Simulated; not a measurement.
Below is the output of a Python script on the Python package of the program (0.2.0) that makes a calculation of the dielectric tensor and Born charges of RbH, space group Fm-3m. Write a script that gives it. Use: LDA, PAW, the default cutoff (420 eV here), 6×6×6 k-points, fixed occupations.

```cif
data_structure
_symmetry_space_group_name_H-M 'P 1'
_symmetry_Int_Tables_number 1
_cell_length_a 4.2688
_cell_length_b 4.2688
_cell_length_c 4.2688
_cell_angle_alpha 60.000
_cell_angle_beta 60.000
_cell_angle_gamma 60.000
_cell_volume 55.01
loop_
_atom_site_label
_atom_site_type_symbol
_atom_site_fract_x
_atom_site_fract_y
_atom_site_fract_z
_atom_site_occupancy
Rb1 Rb 0.00000 0.00000 0.00000 1
H1 H 0.50000 0.50000 0.50000 1
```

```console
$ python run_eps.py
DeckWarning: basis.ecutwfc = 420 eV, auto-derived from the records' recommended cutoffs: set by Rb (normal level)
mean eps_inf 2.996, fraction of exact exchange 1/eps = 0.334
[[ 2.996 -0.    -0.   ]
 [-0.     2.996  0.   ]
 [-0.     0.     2.996]]
Born charge tensor of Rb 0
[[1.04 0.   0.  ]
 [0.   1.04 0.  ]
 [0.   0.   1.04]]
Born charge tensor of H 1
[[-1.04  0.    0.  ]
 [ 0.   -1.04  0.  ]
 [ 0.    0.   -1.04]]
charge neutrality missed by 0.0011 e before the sum rule
```
(Warnings from the package without file and line.)

One script that gives this output:

`run_eps.py`:
```python
# -*- coding: utf-8 -*-
"""High-frequency dielectric tensor and Born charges of RbH."""

import dft
import numpy as np

lattice = dft.Lattice.of(
    (0.0, 3.0185, 3.0185),
    (3.0185, 0.0, 3.0185),
    (3.0185, 3.0185, 0.0),
)
sites = [
    ("Rb", (0.0, 0.0, 0.0)),
    ("H", (0.5, 0.5, 0.5)),
]
rbh = dft.Crystal(lattice=lattice)
for symbol, position in sites:
    rbh = rbh.atom(symbol, position)

# an insulator: whole occupations
setup = rbh.calculation().functional("LDA").kpoints(6, center="gamma").occupations("fixed").dielectric()
result = setup.run(threads=1)
response = result.dielectric
eps = np.asarray(response.eps_inf)

print(f"mean eps_inf {np.trace(eps) / 3:.3f}, fraction of exact exchange 1/eps = {3 / np.trace(eps):.3f}")
print(np.array2string(eps, precision=3, suppress_small=True))
for index, (site, z) in enumerate(zip(result.lattice.sites, response.zstar_e)):
    print("Born charge tensor of", site.symbol, index)
    print(np.round(z, 3) + 0.0)
print(f"charge neutrality missed by {response.zstar_sum_residual_pre_e:.4f} e before the sum rule")
```

Caveats:
- The Fermi level of a run with fixed occupations marks the highest occupied state on its mesh, not mid-gap.
- Pressure is positive in compression.
- The structure is a deposited one; some such entries were measured under pressure or heat, so a shift against it needn't be the functional's error alone.
- This is the electronic (clamped-ion) response; a semilocal gap that is too small tends to raise it. 
- Run time: 10 s on 1 thread of Arm Neoverse V1, on a shared host, peak memory 0.41 GiB.

(A comment or docstring line of the script was reworded after the run, the code is as it ran; lines on the test bed's own set-up are left out of the output.)
